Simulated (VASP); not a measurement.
A run of VASP 6.6.1:

File run.py:

```python
from ase.calculators.vasp import Vasp
from ase.dft.bandgap import bandgap
from ase.spacegroup import crystal

atoms = crystal(
    ['Se', 'Be'],
    basis=[[0.25, 0.25, 0.25], [0.0, 0.0, 0.0]],
    spacegroup=216,
    setting=1,
    cellpar=[5.07, 5.07, 5.07, 90.0, 90.0, 90.0],
    primitive_cell=True,
)
calc = Vasp(
    directory='calc',
    xc='pbe',
    pp='PBE',
    setups='recommended',
    pp_version='54',
    prec='Accurate',
    encut=520,
    ediff=1e-06,
    ismear=0,
    sigma=0.02,
    lreal=False,
    lasph=True,
    nelm=80,
    algo='Fast',
    isif=2,
    lwave=False,
    lcharg=False,
    kpts=[9, 9, 9],
    gamma=True,
)
atoms.calc = calc

print('energy (eV):', atoms.get_potential_energy())
print('free energy (eV):', atoms.get_potential_energy(force_consistent=True))
print('forces (eV/A):')
print(atoms.get_forces())
print('stress (eV/A^3, Voigt):', atoms.get_stress())
print('Fermi level (eV):', calc.get_fermi_level())
gap, top, bottom = bandgap(calc)
print('band gap (eV):', gap, 'from (spin, k, band)', top, 'to', bottom)
```

Potentials or basis: VASP PAW PBE potentials, release 54 (Se, Be).

Run with:

```bash
$ python run.py
```

Hardware: 1 thread of AMD EPYC 9R45 96-Core Processor (Zen 5), with other jobs on the host.

Question: Estimate the wall time of this run.

Answer: Run time: 7.8 s on 1 thread of AMD EPYC 9R45 96-Core Processor (Zen 5) (shared host), peak memory 0.12 GiB. Counts: scf iterations 13, k points 35.
